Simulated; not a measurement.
## LaMg: changes ranked by their effect on the pressure

```xyz
2
Lattice="3.9650 0.0000 0.0000 0.0000 3.9650 0.0000 0.0000 0.0000 3.9650" Properties=species:S:1:pos:R:3 pbc="T T T"
La    1.9825    1.9825    1.9825
Mg    0.0000    0.0000    0.0000
```

Atom numbers follow the list: La1, Mg2.

The cell is COD entry 9008820, as deposited and not checked against the literature; nothing was relaxed.

Theory: DFT, PBE, all-electron LAPW, scalar-relativistic.

Sampling and basis: a Γ-centred 10×10×10 k mesh, Fermi–Dirac smearing of 0.08 eV, basis error target 0.25 meV/atom, no spin polarisation.

Spin–orbit coupling is off unless a change turns it on.

In this reference run the pressure is 0.1 GPa (positive in compression). Each change below is made alone, on the same k mesh, with fractional coordinates held unless an atom is moved; x, y and z are the Cartesian axes.

Problem. Order the changes by the shift of the pressure, most negative first.
A. functional pbesol
B. functional r2scan
C. volume scaled by 1.02
D. spin-orbit coupling on
E. volume scaled by 0.98
F. functional lda

Solution. F (-2.8 GPa), A (-1.5 GPa), C (-0.7 GPa), D (0.0 GPa), B (+0.3 GPa), E (+0.7 GPa).

Timing: 7 timed runs behind this (inputs of 2 atoms) took 9.2 s to 2.2 min of wall time each (median 12 s), on one thread of AMD EPYC 7B13 (Zen 3), where recorded. Some hosts were shared, and the program was a development build.
